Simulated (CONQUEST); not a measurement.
The system is Cu2O (Cuprite).

```
Cu O
1.0
     4.26000    0.00000    0.00000
     0.00000    4.26000    0.00000
     0.00000    0.00000    4.26000
Cu O
4 2
Cartesian
  3.1950 1.0650 1.0650
  1.0650 3.1950 1.0650
  3.1950 3.1950 3.1950
  1.0650 1.0650 3.1950
  2.1300 2.1300 2.1300
  0.0000 0.0000 0.0000
```

| Quantity | Value |
| --- | --- |
| Program | CONQUEST 1.3 |
| Task | single point |
| Functional | PBE |
| Potentials or basis | PseudoDojo NC PBE, SZ, grid cutoff 150 Ha |
| k mesh | 5 × 5 × 5 |
| Occupations | fermi-dirac, width 0.05 eV |
| Spin | no spin polarisation |

On this cell: pressure 10.5 GPa; largest force zero by symmetry; band gap on the k mesh 1.04 eV, direct.

The same run follows on a disturbed copy (atoms moved at random, drawn with an rms of 0.05 Å):

```
Cu O
1.0
     4.26000    0.00000    0.00000
     0.00000    4.26000    0.00000
     0.00000    0.00000    4.26000
Cu O
4 2
Direct
  0.74106 0.23844 0.25084
  0.23665 0.74585 0.25011
  0.75575 0.75453 0.75562
  0.24860 0.25484 0.74473
  0.50465 0.50802 0.50324
  0.99968 0.00252 0.00127
```

Problem. What changes?

Solution. The energy moves by +10.0 meV/atom; pressure 10.9 GPa; largest force 0.836 eV/Å; band gap on the k mesh 1.03 eV, direct.

Forces on the atoms (eV/Å):
```
Cu  -0.111  0.669  0.303
Cu   0.733 -0.162  0.367
Cu  -0.424 -0.325 -0.437
Cu  -0.069 -0.119  0.371
O   -0.273 -0.273 -0.380
O    0.166  0.237 -0.212
```

Stress tensor (GPa, compression positive):
```
10.89  0.26  0.93
 0.26 10.91  0.81
 0.93  0.81 10.94
```

Caveats: the atomic basis is small; an odd mesh through Γ misses points on the zone boundary, where band edges often lie; the basis of atomic orbitals isn't converged, which shifts pressures, moduli and gaps.

Two timed runs behind this (PBE single point) needed 42 s of wall time each, on one thread of Intel Xeon Platinum 8259CL (Skylake/Cascade Lake). Launch command: `Conquest`. The hosts were shared, so the times are rough.
